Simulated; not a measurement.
# Si (P6_3/mmc): a series of runs

Runs on Si. Level: HSE06 form with a typed share of exact exchange. Tasks: single point.

Program: an electronic-structure code. These are calculated values, not measurements. Logs are shortened: lines on timing, memory, paths and dates and some standing lists are left out, and cuts for length are marked.

## 1. The structure

The structure is hexagonal, space group P6_3/mmc (No. 194). The conventional cell has a = 3.831 Å, b = 3.831 Å, c = 6.333 Å, α = 90.00°, β = 90.00°, γ = 120.00°. Around Si (site symmetry 3m) lie 4 Si at 2.35 to 2.37 Å.

This isn't the form of Si at room conditions, which is diamond.

## 2. Single point, HSE06 form with a typed share of exact exchange

Contents of input.yaml:

```yaml
crystal:
  lattice:
    - [3.8313174605, 0.0, 0.0]
    - [-1.9156587303, 3.3180182508, 0.0]
    - [0.0, 0.0, 6.3326220002]
  atoms:
    - { symbol: Si, position: [0.6666666667, 0.3333333333, 0.9369905] }
    - { symbol: Si, position: [0.3333333333, 0.6666666667, 0.4369905] }
    - { symbol: Si, position: [0.6666666667, 0.3333333333, 0.5630095] }
    - { symbol: Si, position: [0.3333333333, 0.6666666667, 0.0630095] }
hamiltonian:
  xc: { exchange: pbe, correlation: pbe, exx: { coeff: 0.25, omega: 0.4 } }
  pseudopotentials: { kind: paw }
kpoints:
  mp_grid: { grid: [4, 4, 2] }
scf:
  occupations: { method: fermi_dirac, width: 0.05 }
output:
  forces: true
  stress: true
  eigenvalues: true
```

Potentials or basis: built-in PAW.

The run is started by

```sh
dft run input.yaml --threads 2 --pin off --max-ram 5632MiB --backend cpu --events-out ev --progress --plain --runs-dir out
```

The program printed:

```text
Warning: output.stress: scf.convergence.dr2_threshold = 1e-7 eV (the SCF's general default) is looser than the 4e-10 eV advised for a printed stress (1e-10 eV for each atom of the cell: 4). What an SCF threshold leaves in a stress goes as its square root, and in the free energy as the threshold itself, and one threshold admits the most on a small cell: of the crystals measured, under no hybrid functional and no lock of the moments, on runs that ended without the residual-converged pass, on stresses that held no estimate of that error, the worst erred by over 100 MPa in a component at 1e-7 eV an atom and by under 5 at 1e-10. Set scf.convergence.dr2_threshold to 4e-10 eV or tighter. The threshold is an SCF's pass mark: one that does not reach it within its budget of iterations ends unconverged, or closes short of it on a stop that the run arms, and scf.convergence.dr2_threshold's page says what that costs each kind of run
Warning: output.stress: scf.exx.energy_threshold = 1e-6 eV is looser than the 4e-8 eV advised for a stress under a hybrid functional (1e-8 eV for each atom of the cell: 4). Every SCF of the exchange loop can meet its threshold on dr2 while the loop round them stops early: no threshold on dr2 bounds what that leaves in the stress. Set scf.exx.energy_threshold to 4e-8 eV or tighter. The threshold is the loop's pass mark: a loop that does not reach it within its budget of cycles ends unconverged, and scf.exx.energy_threshold's page has the law
Warning: RAYON_NUM_THREADS=2 ignored (pool sized by the plan → 2); use --threads N
Engine: dft, aarch64-unknown-linux-gnu
Pseudopotentials: kind: paw
Pseudopotential: Si, paw, valence charge 4, recommended cutoff 420 eV (normal), Si.paw
Functional definition: unnamed
  parameter a_1 = 0.25
  parameter omega_1 = 0.4/angstrom
  exchange = pbe_x + (-a_1)*pbe_x_sr(omega_1) + a_1*exact_x_sr(omega_1)
  correlation = pbe_c
Crystal: 4 atoms, lattice volume = 80.503 Å³
Basis set: ecut = 420 eV, 1581 PW (Γ), exchange–correlation on 54×54×90 points (8 copies of the dense FFT grid, shifted against one another)
Bands: 12, of which v1, the nominal top of the filled ones, is band 8 counted from 1 (7 counted from 0)
Symmetry: 24 space group operations
Space group: P63/mmc (ITA 194), of the structure as read, at distance tolerance 4.3e-5 Å
k-points: 8 of 32
Non-local potential: Si, projectors of the file, l = 0: 2, l = 1: 2, l = 2: 2
PAW form: soft (Blöchl's): semilocal exchange-correlation on the pseudo side does not see the compensation charge
PAW frozen core: Si, regenerated for the run's functional, and the local potential with it (the file was generated under x = pbe(κ = 0.804, μ = 0.2195149727645171), c = pbe(β = 0.06672455060314922))
PAW one-centre angular grid: Si, 110 points (default); XC on 64 Gauss nodes
Initial density: superposition of atomic densities (neutral atoms: chi_scale 0, normalization atom), corrected by the library's trained network
Initial wavefunctions: pseudopotential atomic-orbital guess
Functional: x = pbe(κ = 0.804, μ = 0.2195149727645171), c = pbe(β = 0.06672455060314922), warm-up for x = pbe(κ = 0.804, μ = 0.2195149727645171) + 0.25 (exact − pbe) at short range (hse, ω = 0.4 Å⁻¹), c = pbe(β = 0.06672455060314922)
SCF iter   1: F=—  HF=-2542.995113 eV  |F-HF|=—  |Δ(HF+E_count)|=         —  Δρ=2.27e-3  dr2=3.33e-3  ethr=1.77e-3  ⟨swp⟩=8.5  Hψ=523  notcnv=0
preconditioner: auto → none  [insulator: Δε(μ)=0.410 eV  Ē_g=7.897 eV  σ=0.050 eV  W_gap=0.97  n_scr=10 (ndim 8)  ℏωp=16.6 eV  f_vac=0.000  D(μ)=0.10/eV (n_scr^D=0)]
SCF iter   2: F=—  HF=-2542.995886 eV  |F-HF|=—  |Δ(HF+E_count)|=   7.73e-4  Δρ=1.09e-3  dr2=7.21e-4  ethr=2.08e-5  ⟨swp⟩=4.1  Hψ=255  notcnv=0
iter 3 solved again at ethr=2.73e-8 eV; its pass at ethr=4.51e-6 eV (dr2=4.37e-6 eV) is discarded
SCF iter   3: F=-2542.996147 eV  HF=-2542.996143 eV  |F-HF|=3.24e-6  |Δ(HF+E_count)|=   2.57e-4  Δρ=9.15e-5  dr2=6.55e-6  ethr=2.73e-8  ⟨swp⟩=4.5  Hψ=451  notcnv=0
eigensolver tolerance schedule calibrated: the retry pair's looser diagonalisation under-reported the residual by θ = 0.33 (0.15/decade); ethr = c·dr2/N_el runs at the constant in force after the calibration composes with the one it found (an armed cap, an earlier calibration), c = 4.4e-2
SCF 1 stopped early in 3 iterations: F = -2542.996147 eV  dr2 = 6.55e-6
Initial density: handed on by an earlier stage of this run
Initial wavefunctions: those handed on with the density
Functional: x = pbe(κ = 0.804, μ = 0.2195149727645171) + 0.25 (exact − pbe) at short range (hse, ω = 0.4 Å⁻¹), c = pbe(β = 0.06672455060314922)
Exchange kernel: α = 0.2500, screened, ω = 0.4000 Å⁻¹, Wigner–Seitz truncation, v(0) = 282.7242 eV·Å³, q-mesh 4×4×2, nearest image of the exchange supercell L = 12.67 Å, pair-density grid 15×15×24, without the augmentation charges, whose exchange is taken in its separable form by FFT convolution over the k-point mesh (sized by the pseudopotential files, 24×24×45 at the most), smooth part of the exact exchange by density-matrix convolution
Frozen-core exchange: fock
SCF iter   1: F=—  HF=-2544.806601 eV  |F-HF|=—  |Δ(HF+E_count)|=         —  Δρ=2.58e-3  dr2=4.16e-3  ethr=4.09e-7  ⟨swp⟩=8.4  Hψ=562  notcnv=0
preconditioner: auto → none  [insulator: Δε(μ)=0.690 eV  Ē_g=8.692 eV  σ=0.050 eV  W_gap=1.00  n_scr=10 (ndim 8)  ℏωp=16.6 eV  f_vac=0.000  D(μ)=0.01/eV (n_scr^D=0)]
SCF iter   2: F=—  HF=-2544.804945 eV  |F-HF|=—  |Δ(HF+E_count)|=   1.66e-3  Δρ=1.19e-3  dr2=9.83e-4  ethr=4.09e-7  ⟨swp⟩=4.0  Hψ=258  notcnv=0
SCF iter   3: F=—  HF=-2544.807543 eV  |F-HF|=—  |Δ(HF+E_count)|=   2.60e-3  Δρ=3.63e-4  dr2=8.19e-5  ethr=4.09e-7  ⟨swp⟩=4.2  Hψ=288  notcnv=0
SCF iter   4: F=—  HF=-2544.807516 eV  |F-HF|=—  |Δ(HF+E_count)|=   2.62e-5  Δρ=4.11e-5  dr2=5.42e-6  ethr=2.07e-7  ⟨swp⟩=2.8  Hψ=176  notcnv=0
SCF iter   5: F=—  HF=-2544.807571 eV  |F-HF|=—  |Δ(HF+E_count)|=   5.51e-5  Δρ=5.27e-5  dr2=2.10e-6  ethr=1.95e-9  ⟨swp⟩=5.0  Hψ=374  notcnv=0
SCF iter   6: F=-2544.807571 eV  HF=-2544.807571 eV  |F-HF|=2.49e-8  |Δ(HF+E_count)|=   7.70e-7  Δρ=1.18e-6  dr2=5.50e-8  ethr=1.95e-9  ⟨swp⟩=3.0  Hψ=227  notcnv=0
SCF 2 converged in 6 iterations: F = -2544.807571 eV  dr2 = 5.50e-8
  Residual-converged pass: ⟨swp⟩=3.2  Hψ=228  notcnv=0  max |occ|·‖R‖ = 5.5e-6 eV (tolerance 6.7e-6 eV)  dr2=5.51e-8  dr2_onsite=1.13e-10  max |Δocc| = 7.8e-13
hybrid outer 1: dexx = +3.425e-3 eV, tail = 1.86e-6 eV
Exchange kernel: α = 0.2500, screened, ω = 0.4000 Å⁻¹, Wigner–Seitz truncation, v(0) = 282.7242 eV·Å³, q-mesh 4×4×2, nearest image of the exchange supercell L = 12.67 Å, pair-density grid 15×15×24, without the augmentation charges, whose exchange is taken in its separable form by FFT convolution over the k-point mesh (sized by the pseudopotential files, 24×24×45 at the most), smooth part of the exact exchange by density-matrix convolution
Frozen-core exchange: fock
SCF iter   1: F=—  HF=-2544.807532 eV  |F-HF|=—  |Δ(HF+E_count)|=         —  Δρ=1.09e-5  dr2=6.87e-8  ethr=5.80e-8  ⟨swp⟩=5.0  Hψ=261  notcnv=0
preconditioner: auto → none  [insulator: Δε(μ)=0.715 eV  Ē_g=8.701 eV  σ=0.050 eV  W_gap=1.00  n_scr=10 (ndim 8)  ℏωp=16.6 eV  f_vac=0.000  D(μ)=0.00/eV (n_scr^D=0)]
SCF iter   2: F=—  HF=-2544.807532 eV  |F-HF|=—  |Δ(HF+E_count)|=  5.21e-10  Δρ=5.16e-6  dr2=8.37e-9  ethr=1.36e-10  ⟨swp⟩=4.0  Hψ=257  notcnv=0
SCF iter   3: F=-2544.807532 eV  HF=-2544.807532 eV  |F-HF|=2.91e-11  |Δ(HF+E_count)|=   2.06e-8  Δρ=4.95e-7  dr2=1.22e-10  ethr=1.60e-11  ⟨swp⟩=3.8  Hψ=275  notcnv=0  defer=2
SCF 3 converged in 3 iterations: F = -2544.807532 eV  dr2 = 1.22e-10
  Residual-converged pass: ⟨swp⟩=3.0  Hψ=218  notcnv=0  max |occ|·‖R‖ = 5.6e-7 eV (tolerance 6.3e-7 eV)  dr2=1.19e-10  dr2_onsite=3.66e-12  max |Δocc| = 6.2e-15
hybrid outer 2: dexx = +3.016e-8 eV, tail = 5.47e-10 eV, Δε = 1.12e-4 eV (about 2.03e-6 eV left of the loop's levels), ΔF = 3.40e-5 eV/Å (tail 4.06e-5)
hybrid SCF converged: 2 outer / 9 inner (+3 warm-up), last move |dexx| = 3.02e-8 eV, tail = 5.47e-10 eV
Stability not checked: this state was not tested for a lower state beside it, because the functional holds exact exchange (a hybrid, or Hartree-Fock), whose exchange loop this test does not read (fock_operator; see scf.lower_state_search)
Free energy (F): -2544.807532 eV
Frozen-core exchange: fock
Harris-Foulkes:  -2544.807532 eV  (|F-HF|=2.91e-11)
Internal energy: -2544.807434 eV  (E = F + TS)
E sigma→0 (E₀):  -2544.807483 eV
Entropy (-TS):   -0.000098 eV (-0.024 meV/atom)
Fermi energy:    6.617511 eV
--- Per-component energies (eV) ---
  E_band       = 9.499336
  E_kinetic    = 162.097937
  E_local      = -110.010616  (includes V_loc(G=0)·N_el)
  E_nonlocal   = 101.487003
  E_hartree    = 30.870378
  E_xc         = -187.058285
  E_vxc        = -158.177850  (∫ρ·V_xc dr)
  E_exx        = -17.362944  (= α·E_x^exact, valence–valence)
  E_paw        = -2068.943016  (= ΣΔE_a)
  E_vpaw       = -12.912131  (= ΣTr[D̂ρ^β])
  E_aug_tail   = 0.000024  (compensation charges beyond the density's cutoff)
  E_ewald      = -455.656753
  E_core_change = -0.231162  (= ΣΔE_core)
  E_smearing   = -0.000098  (= −TS)
  E_closure    = 0.000000  (closes the sum)
  Σ components = -2544.807532   (vs F -2544.807532, Δ=4.55e-13)
--- Forces (eV/Å), atoms counted from 1 ---
  atom   1  Si    -0.00000000    -0.00000000     0.08511737
  atom   2  Si     0.00000000     0.00000000     0.08511737
  atom   3  Si    -0.00000000    -0.00000000    -0.08511737
  atom   4  Si     0.00000000     0.00000000    -0.08511737
  max |Σ_I F_I| component: 2.78e-17 eV/Å
--- Stress (GPa, compression-positive) ---
        1.148683       0.000000       0.000000
        0.000000       1.148683       0.000000
        0.000000       0.000000      -0.043904
  P = ⅓ Tr σ = 0.7512 GPa (7.512 kbar)
--- Band table (eV; the first three rows and the last of 8) ---
  k-point 0: bands = ["-6.9634", "-4.4592", "-1.4627", "4.6434", "4.6434", "5.9148", "6.2701", "6.2701", "7.6837", "8.6789", "8.6789", "9.0646"]
  k-point 1: bands = ["-6.0972", "-6.0972", "1.7873", "1.7873", "5.2858", "5.2858", "5.2858", "5.2858", "8.5013", "8.5013", "9.7021", "9.7021"]
  k-point 2: bands = ["-6.1788", "-3.6545", "-1.2832", "1.5910", "2.9266", "3.6495", "4.8332", "5.3489", "7.6348", "9.7588", "9.7935", "9.9111"]
  k-point 7: bands = ["-3.9488", "-3.9488", "-0.9171", "-0.9171", "2.1629", "2.1629", "3.8831", "3.8831", "8.4489", "8.4489", "10.7874", "10.7874"]
```

Run time: 5.7 s. Hardware: 2 threads of Arm Neoverse V2, shared host; peak memory 0.58 GiB.

What came out:

```
Free energy            : -2544.8075 eV
Pressure               : 0.8 GPa
Largest force          : 0.085 eV/Å
Band gap on the k mesh : 0.72 eV, indirect (least direct gap 1.41 eV)
```

Forces on the atoms (eV/Å):
```
Si   0.000  0.000  0.085
Si   0.000  0.000  0.085
Si   0.000  0.000 -0.085
Si   0.000  0.000 -0.085
```

Levels at points of the mesh, in eV from the valence-band top:
| k point | band 4 | band 5 | band 6 | band 7 | band 8 | band 9 | band 10 | band 11 | band 12 |
| --- | --- | --- | --- | --- | --- | --- | --- | --- | --- |
| (0.00, 0.00, 0.00) | -1.63 | -1.63 | -0.36 | 0.00 | 0.00 | 1.41 | 2.41 | 2.41 | 2.79 |
| (0.00, 0.00, -0.50) | -4.48 | -0.98 | -0.98 | -0.98 | -0.98 | 2.23 | 2.23 | 3.43 | 3.43 |
| (0.00, -0.50, 0.00) | -6.40 | -4.94 | -3.26 | -3.11 | -1.53 | 0.72 | 2.78 | 3.35 | 3.56 |
| (0.00, -0.50, -0.50) | -7.79 | -2.59 | -2.59 | -2.57 | -2.57 | 1.25 | 1.25 | 2.01 | 2.01 |

Caveat: the k mesh is coarse (spacing up to 0.50 Å⁻¹), so the values aren't converged, least of all with exact exchange; the PAW data sets come from PBE, with cores solved anew for the run's functional, which leaves a small shift of forces and pressure; the thresholds are loose for stress. A k mesh can miss the band edges.

## 3. Single point, HSE06 form with a typed share of exact exchange

Edit input.yaml of step 2 so:

```diff
@@ -11,3 +11,3 @@
 hamiltonian:
-  xc: { exchange: pbe, correlation: pbe, exx: { coeff: 0.25, omega: 0.4 } }
+  xc: { exchange: pbe, correlation: pbe, exx: { coeff: 0.25, omega: 0.6 } }
   pseudopotentials: { kind: paw }
@@ -21 +21,5 @@
   eigenvalues: true
+  write_density: true
+  write_potential: true
+  elf: true
+  volumetric_format: npy
```

Potentials or basis: built-in PAW.

The run is started by

```sh
dft run input.yaml --threads 2 --pin off --max-ram 5632MiB --backend cpu --events-out ev --progress --plain --runs-dir out
```

It took 5.3 s on 2 threads of Arm Neoverse V2, shared host; peak memory 0.59 GiB.

Results (log left out):

```yaml
Free_energy: -2544.6087 eV
Pressure: 1.1 GPa
Largest_force: 0.084 eV/Å
Band_gap_on_the_k_mesh: 0.57 eV, indirect (least direct gap 1.24 eV)
```

Forces on the atoms (eV/Å):
```
Si   0.000  0.000  0.084
Si   0.000  0.000  0.084
Si   0.000  0.000 -0.084
Si   0.000  0.000 -0.084
```

Stress tensor (GPa, compression positive):
```
1.55 0.00 0.00
0.00 1.55 0.00
0.00 0.00 0.30
```

Levels at points of the mesh, in eV from the valence-band top:
| k point | band 5 | band 6 | band 7 | band 8 | band 9 | band 10 | band 11 | band 12 |
| --- | --- | --- | --- | --- | --- | --- | --- | --- |
| (0.00, 0.00, 0.00) | -1.59 | -0.36 | 0.00 | 0.00 | 1.24 | 2.24 | 2.24 | 2.61 |
| (0.00, 0.00, -0.50) | -0.96 | -0.96 | -0.96 | -0.96 | 2.05 | 2.05 | 3.24 | 3.24 |
| (0.00, -0.50, 0.00) | -4.83 | -3.18 | -3.07 | -1.50 | 0.57 | 2.59 | 3.19 | 3.37 |
| (0.00, -0.50, -0.50) | -2.54 | -2.54 | -2.52 | -2.52 | 1.10 | 1.10 | 1.86 | 1.86 |

Caveat: the k mesh is coarse (spacing up to 0.50 Å⁻¹), so the values aren't converged, least of all with exact exchange; the PAW data sets come from PBE, with cores solved anew for the run's functional, which leaves a small shift of forces and pressure; the thresholds are loose for stress.
